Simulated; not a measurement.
The system is CaFe2As2.

```
CELL_PARAMETERS angstrom
0.00000 2.74760 5.90119
2.74400 0.00000 5.90119
2.74400 2.74760 0.00000
ATOMIC_POSITIONS crystal
As 0.12376 0.12376 0.87624
As 0.87624 0.87624 0.12376
Fe 0.75000 0.75000 0.75000
Fe 0.25000 0.25000 0.25000
Ca 0.50000 0.50000 0.50000
```

The cell is a database's computed one.

Base run:

* Program: an electronic-structure code
* Functional: PBEsol
* Potentials or basis: built-in PAW
* Cutoff: 420 eV (not typed: the program's choice for these potentials)
* k mesh: 6 × 6 × 6
* Occupations: fermi-dirac, width 0.05 eV
* Spin: collinear spin, ferromagnetic start
* Starting moments: [0.0, 0.0, 6.0, 6.0, 0.0] μB
* Fixed moment: 12 μB

Its results: pressure 21.2 GPa; site moments As +0.52; Fe +3.80; Ca +0.58 μB; largest force 1.867 eV/Å.

Question: The run is repeated on the same cell with these changes: fixed moment from 12 μB to 3 μB; moments at the start from [0.0, 0.0, 6.0, 6.0, 0.0] to [0.0, 0.0, 1.5, 1.5, 0.0]. What comes out?

Answer: Pressure -9.6 GPa; site moments As -0.05; Fe +1.54; Ca +0.01 μB; largest force 1.553 eV/Å.

Caveats: the total moment is fixed, so each spin has its own Fermi level; only a ferromagnetic start was run, and an antiferromagnetic order may lie lower in energy; the PAW data sets come from PBE, with cores solved anew for the run's functional, which leaves a small shift of forces and pressure; forces of over 1 eV/Å show positions far from the minimum, so gaps and moduli don't describe the material at rest; the thresholds are loose for stress.

Cost: of two timed runs behind this (PBEsol single point; inputs of 5 atoms), the shorter took 15 s of wall time and the longer 22 s, on 2 threads of Intel Xeon Platinum 8375C (Ice Lake). Launch command: `dft run input.yaml --threads 2 --pin off --max-ram 5632MiB --backend cpu --events-out ev --progress --plain --runs-dir out`. The hosts were shared with other jobs. The program was a development build.
